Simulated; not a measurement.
Bulk crystal (GaSb) after relaxation:

```
CELL_PARAMETERS angstrom
4.30511 0.00000 0.00000
-2.15255 3.72833 0.00000
0.00000 0.00000 7.10086
ATOMIC_POSITIONS crystal
Ga 0.66667 0.33333 0.50050
Ga 0.33333 0.66667 0.00050
Sb 0.66667 0.33333 0.87440
Sb 0.33333 0.66667 0.37440
```

Miller indices refer to the conventional cell of P6_3mc (No. 186), a = 4.305 Å, b = 4.305 Å, c = 7.101 Å, α = 90.00°, β = 90.00°, γ = 120.00°.

Consider the (001) slab of 8 planes, 11.5 Å thick with 15 Å of vacuum as cut; outer planes Ga (top) and Sb (bottom), all atoms relaxed.

All numbers below come from DFT PBEsol, scalar-relativistic, plane waves, PAW. Settings: cutoff 420 eV, Γ-centred mesh 9×9×1 on the computed 8-atom cell, Gaussian smearing of 0.10 eV; no spin polarisation. A dipole correction removes the field between periodic images along c.

Q: Predict the surface energy (mean of both faces).

A: 0.93 J/m².

Q: Give the work function.

A: 3.76 eV (top), 5.40 eV (bottom).

Q: Predict the dipole of the slab along +c, per cell.

A: 0.15 e·Å.

Q: The top two planes lie 0.895 Å apart in the bulk. How does relaxation change this?

A: The spacing becomes 0.808 Å (-9.8 %).

Spin-orbit coupling is left out, which matters for the bands of heavy elements.

The reference crystal is the wurtzite form of GaSb, which isn't its usual structure.

Timing: 4 of the runs behind this (inputs of 4 to 8 atoms) took 13 s to 2.3 min of wall time each, on 1 to 4 threads of Arm Neoverse V1 or Intel Xeon Platinum 8488C (Sapphire Rapids). The hosts were shared with other jobs. The program was a development build.
